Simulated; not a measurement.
Input and command of a calculation (plane waves; scalar-relativistic PAW potentials unless the input names others):

```yaml
crystal:
  lattice:
    - [0.0524803706, 2.8881061882, 2.9110480984]
    - [2.9134483047, 0.0376683727, 2.9258600962]
    - [2.9108040767, 2.900273958, 0.0403126007]
  atoms:
    - { symbol: Bi, position: [0.009434283, 0.0023531346, -0.034524407] }
    - { symbol: F, position: [0.4493828951, 0.5340768763, 0.5642808264] }
    - { symbol: F, position: [0.2481104747, 0.2711715772, 0.2347446471] }
    - { symbol: F, position: [0.7930723472, 0.6923984119, 0.7354989335] }
basis:
  ecutwfc: 420
kpoints:
  mp_grid: { grid: [8, 8, 8] }
hamiltonian:
  xc: pbe
  dispersion: d3bj
scf:
  occupations: { method: fermi_dirac, width: 0.3 }
  n_extra_bands: 0
  max_iter: 80
output:
  forces: true
  eigenvalues: true
  stress: true
```

```bash
dft run input.yaml --threads 1 --pin off --max-ram 2560MiB --backend cpu --events-out ev --progress --plain --runs-dir out
```

**Question.** Will this input run?

**Answer.** The program refuses it, because of too few bands (scf.n_extra_bands: not typed → 0). Also changed, but not at fault: scf.occupations: {"method": "gaussian", "width": 0.05} → {"method": "fermi_dirac", "width": 0.3}. With the sound run's settings it is accepted.

Abridged log:
```
Error: inconsistent input (scf.n_extra_bands, scf.occupations.method): n_bands = 18 leaves no empty band above the 18 bands per channel that the deck's 36 electrons occupy, and the occupations search for the Fermi level (a smearing at a finite width, or tetrahedra): a level found among occupied bands alone can fill a metal as an insulator; raise scf.n_extra_bands until at least 19 bands are solved (omitted, it auto-derives to 24) (see scf.n_extra_bands in the input reference)
```